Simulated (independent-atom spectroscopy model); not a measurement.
# Photoelectron survey of Nb₂CS₂

Material: Nb₂CS₂, density 5.5 g/cm³ (from a cell in the Crystallography Open Database). Simulated survey. Each area is atoms × Dirac-Hartree-Slater cross section × dipole angular factor (unpolarised light) × TPP-2M mean free path, with flat transmission and tabulated elemental binding energies, so there are no chemical shifts. The TPP-2M gap parameter is set to 0, which shortens the paths if the solid is an insulator. Listed are full shells bound by more than 14 eV, with kinetic energy above 150 eV and area above 1 % of the strongest (a doublet is listed only if both partners pass the cuts on binding and kinetic energy, and then whole if its stronger partner passes 1 %); Auger lines and the 2s levels of N, O and F are left out, and shallow levels are bands in real solids.

Conditions: photon energy 1253.6 eV, 60° between source and analyser.

Peaks as binding energy (eV) (assignment, relative intensity): 30.8 (Nb 4p3/2, 15.4), 32.6 (Nb 4p1/2, 7.9), 56.4 (Nb 4s, 7.8), 162.5 (S 2p3/2, 23.8), 163.6 (S 2p1/2, 12.2), 202.3 (Nb 3d5/2, 100.0), 205.0 (Nb 3d3/2, 68.6), 230.9 (S 2s, 26.5), 284.2 (C 1s, 9.9), 360.6 (Nb 3p3/2, 87.4), 376.1 (Nb 3p1/2, 43.6), 466.6 (Nb 3s, 31.5).

**Question.** How do the shares of the listed intensity compare with the atomic fractions?

**Answer.** Nb: 83.3 % of the intensity, 40.0 % of the atoms; S: 14.4 % of the intensity, 40.0 % of the atoms; C: 2.3 % of the intensity, 20.0 % of the atoms. Subshell cross sections and mean free paths differ from peak to peak.
